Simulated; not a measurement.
The system is LuNiC2.

```xyz
4
Lattice="3.4477 0.0000 0.0000 0.0000 2.2284 2.9570 0.0000 -2.2284 2.9570" Properties=species:S:1:pos:R:3 pbc="T T T"
Lu    0.0000    0.0000    5.9035
Ni    1.7239    0.0000    2.3000
C     1.7239   -0.6870    4.1335
C     1.7239    0.6870    4.1335
```

The cell is a database's computed one.

Base run:

| Quantity | Value |
| --- | --- |
| Program | unnamed code |
| Functional | BLYP |
| Potentials or basis | built-in PAW |
| Cutoff | 420 eV |
| Density cutoff | 1680 eV |
| k mesh | 6 × 6 × 6 |
| Occupations | fermi-dirac, width 0.05 eV |
| Spin | collinear spin, ferromagnetic start |
| Starting moments | [0.0, 1.0, 0.0, 0.0] μB |

Its results: band gap on the k mesh none (metal or under the smearing width); pressure 11.0 GPa; net moment 0.00 μB per cell; largest force 0.284 eV/Å.

Problem. After a change of settings the same cell gave: band gap on the k mesh none (metal or under the smearing width); pressure 0.7 GPa; net moment 0.00 μB per cell; largest force 0.117 eV/Å. Which change was it?
A. functional from BLYP to r2SCAN; cutoff from 420 eV to 500 eV; density cutoff from 1680 eV to 2000 eV
B. functional from BLYP to PBEsol; k mesh from 6 × 6 × 6 to 8 × 8 × 8
C. functional from BLYP to PBEsol
D. functional from BLYP to LDA; k mesh from 6 × 6 × 6 to 8 × 8 × 8

Solution. A.

Caveats: spin-orbit coupling is left out, which moves the levels of the heavy elements; the PAW data sets come from PBE, with cores solved anew for the run's functional, which leaves a small shift of forces and pressure; the potentials were made for another functional, which shifts forces and pressure (some runs); the magnetic or orbital state may not be the lowest (some runs).

Not every run made on this cell is shown here.

Wall time of the runs with 4 atoms in the input: BLYP band structure, 31 s; PBEsol band structure (2 runs), 31 to 34 s each; LDA band structure (2 runs), 39 to 60 s each; r2SCAN band structure, 85 s. They ran on 2 threads of various Arm Neoverse and Intel Xeon processors. Launch command: `dft run input.yaml --threads 2 --pin off --max-ram 5632MiB --backend cpu --events-out ev --progress --plain --runs-dir out`. The times give a sense of scale, and aren't a controlled comparison. The hosts were shared, so the times are rough. The program was a development build.
